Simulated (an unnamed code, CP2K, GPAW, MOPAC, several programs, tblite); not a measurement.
## ZrS3 (P2_1/m) from semi-empirical methods to plane-wave DFT

An 8-atom cell of ZrS3 (P2_1/m) from a materials database, relaxed with r2SCAN+rVV10 in the unnamed code, was computed with several methods. It is monoclinic, P2_1/m (No. 11); a = 5.152 Å, b = 3.638 Å, c = 9.009 Å, β = 97.4° in the conventional setting, 20.93 Å³ an atom. Zr is surrounded by 8 S at 2.61–2.73 Å; S is surrounded by 1 S at 2.07 Å and 2 Zr at 2.62 Å; S is surrounded by 4 Zr at 2.61–2.73 Å; S is surrounded by 1 S at 2.07 Å and 2 Zr at 2.61 Å. (Simulation; spin polarisation is off.)

```
CELL_PARAMETERS angstrom
5.15187 0.00000 0.00594
0.00000 3.63789 0.00000
-1.17122 0.00000 8.93292
ATOMIC_POSITIONS crystal
Zr 0.28473 0.75000 0.65460
Zr 0.71527 0.25000 0.34540
S 0.87367 0.75000 0.16840
S 0.12633 0.25000 0.83160
S 0.23743 0.25000 0.44551
S 0.76257 0.75000 0.55449
S 0.52720 0.25000 0.82840
S 0.47280 0.75000 0.17160
```

Gaps and times are for a single point on this cell; volume and bulk modulus come from each method's own relaxation or energy curve at fixed shape, which is too stiff where a cell has free coordinates or axes. Times are rough, from shared hosts (Arm Neoverse V1), and each method has its own mesh and cell size. A double dagger marks a value from a curve with shape and coordinates held. PM7 (MOPAC) and PM6 (MOPAC): levels, charges or heat of formation failed a check of plausibility, so no values are given. PM6 (MOPAC), PM7 (MOPAC), GFN1-xTB (tblite), GFN2-xTB (tblite) treat a cluster of cells at its zone centre, which samples few k points: where these miss a band edge, the gap comes out too large for that reason alone. Gaps from k meshes are read at a limited set of points (mesh, symmetry points, PBE's band edges), so each method's own least gap may be somewhat smaller. xTB and the PM methods were fitted mostly to molecules, and can miss a solid's gap by electronvolts. Minimal bases can be far off for gaps. Curves at held shape can't give the bulk modulus of a layered or molecular crystal, so none is listed. GLLB-SC's gap includes the derivative discontinuity. d marks a direct gap, i an indirect one (no mark: not told apart), a dash a value that wasn't computed or didn't pass its checks.

```json
{"method": "GFN1-xTB (tblite)", "kind": "tight binding", "gap (eV)": "1.05", "own volume (Å³/atom)": "20.28‡", "bulk modulus (GPa)": "–", "atoms computed": "48", "processor time": "–"}
{"method": "light PBE (260 eV, its own mesh)", "kind": "light plane-wave", "gap (eV)": "1.10 i", "own volume (Å³/atom)": "21.43‡", "bulk modulus (GPa)": "–", "atoms computed": "8", "processor time": "3.6 s"}
{"method": "GFN2-xTB (tblite)", "kind": "tight binding", "gap (eV)": "0.92", "own volume (Å³/atom)": "22.67‡", "bulk modulus (GPa)": "–", "atoms computed": "48", "processor time": "–"}
{"method": "PBE/SZV (CP2K)", "kind": "small basis", "gap (eV)": "0.86 d", "own volume (Å³/atom)": "20.47‡", "bulk modulus (GPa)": "–", "atoms computed": "8", "processor time": "–"}
{"method": "PM7 (MOPAC)", "kind": "semi-empirical", "gap (eV)": "–", "own volume (Å³/atom)": "–", "bulk modulus (GPa)": "–", "atoms computed": "48", "processor time": "–"}
{"method": "PBE", "kind": "semilocal", "gap (eV)": "1.11 i", "own volume (Å³/atom)": "–", "bulk modulus (GPa)": "–", "atoms computed": "8", "processor time": "31 s"}
{"method": "PBE/DZVP (CP2K)", "kind": "small basis", "gap (eV)": "1.14 i", "own volume (Å³/atom)": "21.14‡", "bulk modulus (GPa)": "–", "atoms computed": "8", "processor time": "–"}
{"method": "r2SCAN", "kind": "semilocal", "gap (eV)": "1.46 i", "own volume (Å³/atom)": "–", "bulk modulus (GPa)": "–", "atoms computed": "8", "processor time": "68 s"}
{"method": "PM6 (MOPAC)", "kind": "semi-empirical", "gap (eV)": "–", "own volume (Å³/atom)": "–", "bulk modulus (GPa)": "–", "atoms computed": "48", "processor time": "–"}
{"method": "GLLB-SC (GPAW)", "kind": "model potential", "gap (eV)": "2.20", "own volume (Å³/atom)": "–", "bulk modulus (GPa)": "–", "atoms computed": "8", "processor time": "–"}
```

Against r2SCAN (1.46 eV) the nearest gap at the points sampled is that of PBE/DZVP (CP2K) (-0.33 eV) and the farthest that of GLLB-SC (GPAW) (+0.74 eV). r2SCAN is only a yardstick of convenience: semilocal gaps usually lie below measured ones, which GLLB-SC and hybrids aim to mend.

Spin-orbit coupling is left out.
